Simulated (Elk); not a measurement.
GaN under changes of volume

One of the cells (9.735 Å³/atom); the others are scaled copies at fixed shape and fractional positions:

```
Ga N
1.0
     0.00000    2.13524    2.13524
     2.13524    0.00000    2.13524
     2.13524    2.13524    0.00000
Ga N
1 1
Direct
  0.00000 0.00000 0.00000
  0.50000 0.50000 0.50000
```

Measurements of this composition are mostly on another form, of space group No. 186.

| Item | Value |
| --- | --- |
| Program | Elk 11.2.3 (patched build) |
| Functional | PBEsol |
| Potentials or basis | APW+lo converged |
| rgkmax | 10 |
| k mesh | 11 × 11 × 11 |
| Occupations | fermi-dirac, width 0.05 eV |
| Spin | no spin polarisation |

```tsv
volume (Å³/atom)	energy over the lowest point (meV/atom)	gap on the mesh (eV)
9.151	4.69	0.86
9.346	0.00	0.72
9.540	1.34	0.60
9.735	8.06	0.47
9.930	19.57	0.36
10.124	?	?
10.319	54.86	0.14
```

Question: What does the run at 10.124 Å³/atom give?

Answer: Energy over the lowest point 35.34 meV/atom; gap on the mesh 0.24 eV.

Worked out: A Birch-Murnaghan fit of order 3 (a polynomial in V^(-2/3)) to the other rows has its minimum at 9.40 Å³/atom with B0 = V·E''(V) = 232 GPa and B' = 4.6. It gives 35.28 meV/atom at 10.124 Å³/atom, against the run's 35.34. A straight line through the other rows of the gap, of slope -5.98 eV per unit of ln V, gives 0.25 eV, against the run's 0.24.

Energies are extrapolated to zero smearing.

Caveats: an odd mesh through Γ misses points on the zone boundary, where band edges often lie; some core charge leaks from the spheres. Spin-orbit coupling on Ga is left out.

Cost: 7 timed runs behind this (PBEsol equation of state; inputs of 2 atoms) took 27 to 31 s of wall time each (median 30 s), on 2 threads of Intel Xeon 6975P-C (Granite Rapids). Launch command: `OMP_NUM_THREADS=2 elk`. The hosts were shared with other jobs, which can slow a run.
